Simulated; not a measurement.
A run on HgTe that went wrong

Someone meant to compute HgTe with r2SCAN, plane waves and PAW and wrote this input.

```yaml
crystal:
  lattice:
    - [4.6554375016, 0.0, 0.0]
    - [-2.3277187508, 4.0317271421, 0.0]
    - [0.0, 0.0, 10.42318864]
  atoms:
    - { symbol: Hg, position: [0.31614153, 0.31614153, 0.0] }
    - { symbol: Hg, position: [0.0, 0.68385847, 0.6666666667] }
    - { symbol: Hg, position: [0.68385847, 0.0, 0.3333333333] }
    - { symbol: Te, position: [0.48557095, 0.48557095, 0.5] }
    - { symbol: Te, position: [0.0, 0.51442905, 0.1666666667] }
    - { symbol: Te, position: [0.51442905, 0.0, 0.8333333333] }
basis:
  ecutwfc: 500
kpoints:
  mp_grid: { grid: [6, 6, 4] }
hamiltonian:
  xc: pbe96
scf:
  occupations: { method: gaussian, width: 0.02 }
output:
  forces: true
  stress: true
  eigenvalues: true
```

Command:

```bash
dft run input.yaml --threads 1 --pin off --max-ram 2560MiB --backend cpu --events-out ev --progress --plain --runs-dir out
```

Output, shortened:

```text
Error: YAML parse error: error: line 18 column 7: hamiltonian.xc: unknown variant `pbe96`, expected one of `lda`, `lda-pw`, `pw92`, `pbe`, `pbesol`, `rpbe`, `revpbe`, `blyp`, `pbe0`, `revpbe0`, `b3lyp`, `b3lyp5`, `hse06`, `wpbeh`, `hiss`, `lc_wpbe`, `cam_b3lyp`, `hf`, `r2scan`, `r2scanh`, `r2scan0`, `r2scan50`
  --> <input>:18:7
   |
16 |   mp_grid: { grid: [6, 6, 4] }
17 | hamiltonian:
18 |   xc: pbe96
   |       ^ hamiltonian.xc: unknown variant `pbe96`, expected one of `lda`, `lda-pw`, `pw92`, `pbe`, `pbesol`, `rpbe`, `revpbe`, `blyp`, `pbe0`, `revpbe0`, `b3lyp`, `b3lyp5`, `hse06`, `wpbeh`, `hiss`, `lc_wpbe`, `cam_b3lyp`, `hf`, `r2scan`, `r2scanh`, `r2scan0`, `r2scan50`
19 | scf:
20 |   occupations: { method: gaussian, width: 0.02 }
   |
```

Problem. Which fault does the input hold?
A. A functional's name that the program doesn't know
B. Spin-orbit coupling without non-collinear spin
C. No spin polarisation on a magnet
D. A cutoff meant in rydberg typed as eV
E. An unconverged density accepted at the iteration limit

Solution. A. The name isn't in the program's list. The cure is a listed name.

The change to the input:

```diff
 hamiltonian:
-  xc: pbe96
+  xc: r2scan
```

With the mended input the run converges and gives a largest force of 0.032 eV/Å, a gap on the mesh of 0.87 eV.

The mended run took 120 s on 1 thread of Intel(R) Xeon(R) Processor @ 2.50GHz (Skylake/Cascade Lake) (shared host), peak memory 0.93 GiB.

This form isn't the usual stable structure of the compound.